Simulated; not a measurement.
Runs of the program on ScS. It takes space group Fm-3m (No. 225, cubic). Conventional cell: a = 5.166 Å, b = 5.166 Å, c = 5.166 Å, α = 90.00°, β = 90.00°, γ = 90.00°. Sc (site symmetry m-3m) is surrounded by 6 S at 2.58 Å. S (site symmetry m-3m) is surrounded by 6 Sc at 2.58 Å.

```tsv
task	level	potentials or basis	spin	U	cell	k mesh	cutoff (eV)	smearing	start of the occupations	double counting	hubbard projectors	basis error allowed	mesh quality	gap on the mesh (eV)	pressure (GPa)
single point	r2SCANh	all-electron PAW datasets made for the crystal	off	-	volume scaled by 1.15	4 × 4 × 4	220	fermi-dirac 0.1 eV	-	-	-	-	coarse	none	-10.2
single point	BLYP+D4	all-electron PAW datasets made for the crystal	collinear, random start	-	volume scaled by 0.8	9 × 9 × 9	300	fermi-dirac 0.025 eV	-	-	-	-	not flagged	none	39.4
relaxation of cell and atoms	PBE+D4+U	all-electron PAW datasets made for the crystal	off	Sc d U = 2 eV	relaxed	9 × 9 × 9	-	fermi-dirac 0.01 eV	auto	amf	augmentation-sphere	-	not flagged	-	0.0
single point	PBE	all-electron LAPW, scalar-relativistic	off	-	as given	6 × 6 × 6	204	fermi-dirac 0.02 eV	-	-	-	0.002 eV/atom	coarse	none	(a)
```

**Question.** Estimate the missing entries.

**Answer.** (a) 3.1.

Caveats: some runs use coarse meshes; the program warned that the printed levels may be off, so bands, gaps and densities of states are rough (some runs); pairwise dispersion overbinds metals, which lowers pressure and volume (some runs); the starting moments weren't kept (some runs); the k mesh is thin for a metal, which can move the energy by tens of meV per atom (some runs).

A gap of «none» marks a metal or a gap under the smearing width.

The runs don't all hold the same shells in valence.

Wall-clock times with 2 atoms in the input: PBE single point, 3.3 s; PBE+D4+U cell relaxation, 15 s; BLYP+D4 single point, 17 s; r2SCANh single point, 66 s. They ran on one thread of Intel Xeon Platinum 8259CL (Skylake/Cascade Lake). Launch command: `dft run input.yaml --threads 1 --pin off --max-ram 2560MiB --backend cpu --events-out ev --progress --plain --runs-dir out`. The times give a sense of scale, and aren't a controlled comparison. The hosts were shared, and the program was a development build.
